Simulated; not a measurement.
Starting structure of a cell relaxation (symmetry kept):

```
Y C I
1.0
     3.62264   -1.93626   -0.01409
     3.62264    1.93626   -0.01409
    -0.58750    0.00000   10.38628
Y C I
2 2 2
Cartesian
  0.9642 0.0000 1.3588
  5.6936 0.0000 8.9993
  3.0409 0.0000 0.3055
  3.6169 0.0000 10.0526
  0.8680 0.0000 6.9382
  5.7898 0.0000 3.4200
```

Computed with DFT PBE+D3(BJ), scalar-relativistic, plane waves, PAW.

Settings: cutoff 420 eV, Γ-centred mesh 10×10×4 on the computed 6-atom cell, Gaussian smearing of 0.10 eV; no spin polarisation.

**Question.** What does it relax to?

**Answer.** The volume goes down by 0.26 Å³/atom to 24.02 Å³/atom, and the energy falls by 0.7 meV/atom. Final structure:
```cif
data_structure
_symmetry_space_group_name_H-M 'C2/m'
_symmetry_Int_Tables_number 12
_cell_length_a 7.2066
_cell_length_b 3.8599
_cell_length_c 10.3827
_cell_angle_alpha 90.000
_cell_angle_beta 93.770
_cell_angle_gamma 90.000
_cell_volume 288.19
loop_
_atom_site_label
_atom_site_type_symbol
_atom_site_symmetry_multiplicity
_atom_site_Wyckoff_symbol
_atom_site_fract_x
_atom_site_fract_y
_atom_site_fract_z
_atom_site_occupancy
Y1 Y 4 i 0.64413 0.50000 0.13324 1
C1 C 4 i 0.92323 0.50000 0.03185 1
I1 I 4 i 0.67344 0.50000 0.66493 1
```

The PBE+D3(BJ) cell relaxation behind this (6 atoms in its input) took 3.6 min on one thread (processor not recorded). The program was a development build.
